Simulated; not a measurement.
# LiTiS2: a single-point run

Aim: a sound single-point run of LiTiS2. The structure is shown as the input types it.

The COD entry's cell or inner coordinates are ideal or old and differ from later refinements, so a difference from it is no clean test against experiment.

Program: an electronic-structure code. Level of theory: DFT, PBE, PAW with the program's default frozen-core files, scalar-relativistic (as first typed). These are calculated values, not measurements.

## Step 1: The structure to begin with

It takes space group P-3m1 (No. 164, trigonal). The conventional cell has a = 3.408 Å, b = 3.408 Å, c = 5.699 Å, α = 90.00°, β = 90.00°, γ = 120.00°. Around Li (site symmetry -3m) lie 6 S at 2.43 Å. Ti (site symmetry -3m) has 6 S at 2.43 Å as nearest neighbours. S (site symmetry 3m) has 3 Li at 2.43 Å and 3 Ti at 2.43 Å as nearest neighbours.

Structure file:

```cif
data_structure
_symmetry_space_group_name_H-M 'P-3m1'
_symmetry_Int_Tables_number 164
_cell_length_a 3.4079
_cell_length_b 3.4079
_cell_length_c 5.6989
_cell_angle_alpha 90.000
_cell_angle_beta 90.000
_cell_angle_gamma 120.000
_cell_volume 57.32
loop_
_atom_site_label
_atom_site_type_symbol
_atom_site_symmetry_multiplicity
_atom_site_Wyckoff_symbol
_atom_site_fract_x
_atom_site_fract_y
_atom_site_fract_z
_atom_site_occupancy
Li1 Li 1 b 0.00000 0.00000 0.50000 1
Ti1 Ti 1 a 0.00000 0.00000 0.00000 1
S1 S 2 d 0.33333 0.66667 0.25000 1
```

## Step 2: Input and run

The input, input.yaml:

```yaml
crystal:
  lattice:
    - [3.4079008775, 0.0, 0.0]
    - [-1.7039504387, 2.9513287335, 0.0]
    - [0.0, 0.0, 5.6989]
  atoms:
    - { symbol: Li, position: [0.0, 0.0, 0.5] }
    - { symbol: Ti, position: [0.0, 0.0, 0.0] }
    - { symbol: S, position: [0.3333333333, 0.6666666667, 0.25] }
    - { symbol: S, position: [0.6666666667, 0.3333333333, 0.75] }
kpoints:
  mp_grid: { grid: [11, 11, 6] }
  band_path:
    path:
      - [0.0, 0.0, 0.0]
      - [0.5, 0.0, 0.0]
      - [0.3333333333, 0.3333333333, 0.0]
      - [0.0, 0.0, 0.0]
      - [0.0, 0.0, 0.5]
      - [0.5, 0.0, 0.5]
      - [0.3333333333, 0.3333333333, 0.5]
      - [0.0, 0.0, 0.5]
      - [0.5, 0.0, 0.5]
    npoints: 14
scf:
  occupations: { method: fermi_dirac, width: 0.05 }
  mixing: { algorithm: broyden, beta: 0.95, ndim: 1, preconditioner: none }
  max_iter: 100
hamiltonian:
  xc: pbe
  pseudopotentials: { kind: paw }
output:
  forces: true
  stress: true
  eigenvalues: true
  efg: { contact_densities: true }
  populations: true
```

On the command line:

```
$ dft run input.yaml --threads 1 --pin off --max-ram 3072MiB --backend cpu --events-out ev --progress --plain --runs-dir out
```

Q: Will this input give a usable result? If not, why, and what should change?

The run converged and reported no error. Convergence says nothing about whether the input makes sense.

The suspect setting: scf.mixing.algorithm is broyden; scf.mixing.beta is 0.95; scf.mixing.ndim is 1; scf.mixing.preconditioner is none. What could go wrong: mixing too aggressive. Here it converged all the same; such a setting changes the road, not the converged state. Several mixing settings were changed at once, so this run can't tell how much each is to blame.

To check: delete scf.mixing.algorithm, scf.mixing.beta, scf.mixing.ndim and scf.mixing.preconditioner (the default then holds).

Run times: of two timed runs behind this (inputs of 4 atoms), the shorter took 41 s of wall time and the longer 42 s, on one thread of Arm Neoverse V1. The hosts were shared with other jobs. The program was a development build.
